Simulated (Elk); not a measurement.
Files that Elk wrote for NaF, in atomic units. All numbers below come from DFT, PBE, all-electron APW+lo, Dirac cores, scalar-relativistic bands in Elk 11.2.3 with local patches.

```xyz
2
Lattice="0.0000 2.2859 2.2859 2.2859 0.0000 2.2859 2.2859 2.2859 0.0000" Properties=species:S:1:pos:R:3 pbc="T T T"
Na    0.0000    0.0000    0.0000
F     2.2859    2.2859    2.2859
```

Structure from Materials Project entry mp-682 (possibly hypothetical), not relaxed further.

Sampling and basis: a Γ-centred 10×10×10 k mesh, Fermi–Dirac smearing of 0.0136 eV, R·Kmax = 8 on the mean sphere radius, lmax = 10, no spin polarisation; Elk's stock basis has no local orbital for empty d or f shells, so empty levels can lie too high; no run of a second program bears this one out, and levels, gaps and moments can depend on Elk's basis and start.

EVALCORE.OUT

```
Species :    1 (Na), atom :    1
 n =  1, l =  0, k =  1 :   -37.69308198    
Species :    2 (F), atom :    1
 n =  1, l =  0, k =  1 :   -23.98181042
```

LINENGY.OUT

```
Species : 1 (Na), atom : 1
 APW functions :
  l = 0, energy derivative = 0 :   0.1500000000    
  l = 1, energy derivative = 0 :   0.1500000000    
  l = 2, energy derivative = 0 :   0.1500000000    
  l = 3, energy derivative = 0 :   0.1500000000    
  l = 4, energy derivative = 0 :   0.1500000000    
  l = 5, energy derivative = 0 :   0.1500000000    
  l = 6, energy derivative = 0 :   0.1500000000    
  l = 7, energy derivative = 0 :   0.1500000000    
  l = 8, energy derivative = 0 :   0.1500000000    
  l = 9, energy derivative = 0 :   0.1500000000    
  l = 10, energy derivative = 0 :   0.1500000000    
 local-orbital functions :
  l.o. = 1, l = 0, energy derivative = 0 :   0.1500000000    
  l.o. = 1, l = 0, energy derivative = 1 :   0.1500000000    
  l.o. = 2, l = 1, energy derivative = 0 :   0.1500000000    
  l.o. = 2, l = 1, energy derivative = 1 :   0.1500000000    
  l.o. = 3, l = 0, energy derivative = 0 :   0.1500000000    
  l.o. = 3, l = 0, energy derivative = 0 :   -1.797196417    
  l.o. = 4, l = 1, energy derivative = 0 :   0.1500000000    
  l.o. = 4, l = 1, energy derivative = 0 :  -0.7608130626    
  l.o. = 5, l = 1, energy derivative = 0 :   0.1500000000    
  l.o. = 5, l = 1, energy derivative = 1 :   0.1500000000    
  l.o. = 5, l = 1, energy derivative = 2 :   0.1500000000    
Species : 2 (F), atom : 1
 APW functions :
  l = 0, energy derivative = 0 :   0.1500000000    
  l = 1, energy derivative = 0 :   0.1500000000    
  l = 2, energy derivative = 0 :   0.1500000000    
  l = 3, energy derivative = 0 :   0.1500000000    
  l = 4, energy derivative = 0 :   0.1500000000    
  l = 5, energy derivative = 0 :   0.1500000000    
  l = 6, energy derivative = 0 :   0.1500000000    
  l = 7, energy derivative = 0 :   0.1500000000    
  l = 8, energy derivative = 0 :   0.1500000000    
  l = 9, energy derivative = 0 :   0.1500000000    
  l = 10, energy derivative = 0 :   0.1500000000    
 local-orbital functions :
  l.o. = 1, l = 0, energy derivative = 0 :   0.1500000000    
  l.o. = 1, l = 0, energy derivative = 1 :   0.1500000000    
  l.o. = 2, l = 1, energy derivative = 0 :   0.1500000000    
  l.o. = 2, l = 1, energy derivative = 1 :   0.1500000000    
  l.o. = 3, l = 0, energy derivative = 0 :   0.1500000000    
  l.o. = 3, l = 0, energy derivative = 0 :  -0.7312281558    
  l.o. = 4, l = 1, energy derivative = 0 :   0.1500000000    
  l.o. = 4, l = 1, energy derivative = 0 :  -0.7683980700E-02
  l.o. = 5, l = 1, energy derivative = 0 :   0.1500000000    
  l.o. = 5, l = 1, energy derivative = 1 :   0.1500000000    
  l.o. = 5, l = 1, energy derivative = 2 :   0.1500000000
```

(1) The reference level, the valence-band top, lies at -0.07332 Ha. How far below it, in eV, is the 1s level of the first atom?

Answers

(1) 1023.7 eV.

The Elk run behind this (2 atoms in its input) took 38 s (wall time) on one thread (processor not recorded).
